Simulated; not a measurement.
**BP: ideal shear of a crystal plane**

All numbers below come from DFT r2SCAN, scalar-relativistic, plane waves, PAW. Cutoff 500 eV, Γ-centred 10×10×2 k-points, Gaussian smearing of 0.05 eV. No spin polarisation. Energies are free energies at this smearing, counted from the undisturbed cell; pressure is positive in compression.

The starting cell (relaxed at this level):

```
B P
1.0
     2.26827   -2.26827    0.00000
     2.26827    0.00000   -2.26827
     9.07307    9.07307    9.07307
B P
6 6
Cartesian
  3.5911 3.5911 3.5911
  3.5911 1.3229 1.3229
  8.1277 3.5911 3.5911
  8.1277 8.1277 8.1277
  8.1277 5.8594 5.8594
  3.5911 -0.9454 -0.9454
  6.9935 2.4570 2.4570
  2.4570 2.4570 2.4570
  6.9935 4.7253 4.7253
  11.5301 6.9935 6.9935
  6.9935 6.9935 6.9935
  2.4570 0.1887 0.1887
```

The cut lies on the cell's a–b face, a (1 -1 1) plane (indices in the standard cell, whose axes needn't be the Cartesian ones shown) of area 8.91 Å², between layers 1.96 Å apart. Vector c is tilted by f times 1·a + 0·b (length 3.208 Å) with the atoms' Cartesian places fixed: one unrelaxed fault a cell. The traction is dγ/du, the slope of γ against the slip u in Å. Some rows repeat others by symmetry and weren't run.

```csv
f,γ (mJ/m²),traction (GPa)
0.0000,0,0.0
0.1000,271,16.9
0.2000,1071,32.5
0.3000,2288,41.3
0.4000,3499,30.0
0.5000,3996,0.0
0.6000,3499,-30.0
0.7000,2288,-41.3
0.8000,1071,-32.5
0.9000,271,-16.9
```

Problem. Read off the first barrier and the stress needed to climb it, and compare with Frenkel's sinusoid.

Solution. The first sampled maximum lies at f = 0.500, a slip of 1.60 Å, with γ ≈ 3996 mJ/m², which stands in for the unstable fault energy γ_us, and the steepest sampled slope before it is 41.3 GPa. A sinusoid γ = γ_us sin²(πu/λ) with its maximum there has λ = 3.21 Å and a largest slope πγ_us/λ = 39.1 GPa (1 mJ/m² per Å = 0.01 GPa). The stand-in is too high: the stress and forces give a traction of 11.6 GPa across the line at this point, so it is no saddle, and slip that bends off the line crosses lower.

Problem. Is there a metastable fault on this line?

Solution. Apart from points where γ returns to about zero, no local minimum shows among the samples, so at this sampling the line offers no fault for a dislocation to split on; a fault can still lie off the line.

The cut is rigid; relaxing the faces lowers these energies and usually the stresses.

The gap closes along the scan, which can put kinks into the curve.

Cost: 6 runs of about 5.9 core-minutes in all, on Oxide Virtual Turin-like Processor (Zen 5) (shared hosts).